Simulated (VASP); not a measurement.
PbO (Litharge):

```xyz
4
Lattice="3.9900 0.0000 0.0000 0.0000 3.9900 0.0000 0.0000 0.0000 5.0100" Properties=species:S:1:pos:R:3 pbc="T T T"
Pb    1.9950    0.0000    3.8076
Pb    0.0000    1.9950    1.2024
O     1.9950    1.9950    0.0000
O     0.0000    0.0000    0.0000
```

Program: VASP 6.6.1. Alike in all runs: task single point; level HSE(alpha, omega); potentials or basis VASP PAW PBE potentials, release 64 (Pb_d, O); no spin polarisation; cell as given; k mesh 4 × 4 × 3; cutoff (eV) 520; smearing fermi-dirac 0.05 eV.

Question: Order these runs on this cell by their band gap on the k mesh, lowest first.
A. share of exact exchange 0.4
B. share of exact exchange 0.3
C. share of exact exchange 0.05
D. share of exact exchange 0.5
E. share of exact exchange 0.2

Answer: C (1.29 eV), E (1.69 eV), B (1.97 eV), A (2.27 eV), D (2.57 eV).

Caveats: spin-orbit coupling is left out, which as a rule narrows the gap of such compounds by several tenths of an eV; an odd mesh through Γ misses points on the zone boundary, where band edges often lie.

Run times: 5 timed runs behind this (HSE(alpha single point; inputs of 4 atoms) took 7.4 to 9 min of wall time each (median 8.9 min), on one MPI rank of Intel Xeon 6975P-C (Granite Rapids). Launch command: `mpirun -np 1 vasp_std > vasp.out`. The hosts were shared with other jobs, which can slow a run.
